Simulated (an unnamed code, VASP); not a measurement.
AlAs: VASP beside the unnamed code

File INCAR:

```
SYSTEM = AlAs
  PREC = Accurate
  ENCUT = 520
  EDIFF = 1E-7
  ISMEAR = -1
  SIGMA = 0.05
  LREAL = .FALSE.
  LASPH = .TRUE.
  NELM = 60
  ALGO = Normal
  ISIF = 2
  LWAVE = .FALSE.
  LCHARG = .FALSE.
  GGA = PS
  NBANDS = 11
```

Contents of KPOINTS:

```
regular mesh
0
G
  8 8 8
  0 0 0
```

POSCAR

```
AlAs
1.0
    0.0000000000      2.8304000000      2.8304000000
    2.8304000000      0.0000000000      2.8304000000
    2.8304000000      2.8304000000      0.0000000000
As Al
1 1
Direct
    0.7500000000      0.7500000000      0.7500000000
    0.0000000000      0.0000000000      0.0000000000
```

Contents of input.yaml:

```yaml
crystal:
  lattice:
    - [0.0, 2.8304, 2.8304]
    - [2.8304, 0.0, 2.8304]
    - [2.8304, 2.8304, 0.0]
  atoms:
    - { symbol: As, position: [0.75, 0.75, 0.75] }
    - { symbol: Al, position: [0.0, 0.0, 0.0] }
hamiltonian:
  xc: pbesol
  pseudopotentials: { kind: paw }
kpoints:
  mp_grid: { grid: [8, 8, 8] }
  band_path:
    path:
      - [[0.0, 0.0, 0.0], [0.5, 0.0, 0.5], [0.5, 0.25, 0.75], [0.375, 0.375, 0.75], [0.0, 0.0, 0.0], [0.5, 0.5, 0.5], [0.625, 0.25, 0.625], [0.5, 0.25, 0.75], [0.5, 0.5, 0.5], [0.375, 0.375, 0.75]]
      - [[0.625, 0.25, 0.625], [0.5, 0.0, 0.5]]
    npoints: 14
scf:
  occupations: { method: fermi_dirac, width: 0.05 }
  n_extra_bands: 6
output:
  forces: true
  stress: true
  eigenvalues: true
  fatbands: false
```

Alike in both runs: functional PBEsol; k mesh 8 × 8 × 8; occupations fermi-dirac, width 0.05 eV; no spin polarisation.

|  | VASP | unnamed code |
| --- | --- | --- |
| version | VASP 6.6.1 | unnamed code |
| potentials or method | VASP PAW PBE potentials, release 64 (As, Al) | unnamed-code PAW |
| plane-wave cutoff (eV) | 520 | 420 |
| valence electrons in the cell | 8 | 18 |
| task | single point | band structure |

|  | VASP | unnamed code | unnamed code less VASP |
| --- | --- | --- | --- |
| gap on the k mesh at the Fermi level (eV) | 1.32 | 1.33 | +0.012 |
| least direct gap on the mesh (eV) | 1.98 | 1.96 | -0.018 |
| pressure (GPa) | 0.8 | 0.5 | -0.28 |

The two sets of potentials don't hold the same shells in valence.

Caveats: the PAW data sets were made with another functional, which shifts forces and pressure a little (VASP); the PAW data sets come from PBE, with cores solved anew for the run's functional, which leaves a small shift of forces and pressure (unnamed code). Expect the measured gap to be larger: semilocal functionals such as PBEsol lack the derivative discontinuity. A k mesh can miss the band edges.

Run times:

|  | VASP | unnamed code |
| --- | --- | --- |
| wall time | not given | 9.4 s |
| run on | 1 core | 2 threads |
| processor | Intel Xeon 6975P-C (Granite Rapids) | Intel Xeon at 2.5 GHz (Skylake/Cascade Lake) |
| launch command | `mpirun -np 1 vasp_std > vasp.out` | `dft run input.yaml --threads 2 --pin off --max-ram 5632MiB --backend cpu --events-out ev --progress --plain --runs-dir out` |

Each time is that of a single run on a shared host, so it is rough. A time includes anything else that the run computed. The unnamed code was a development build.
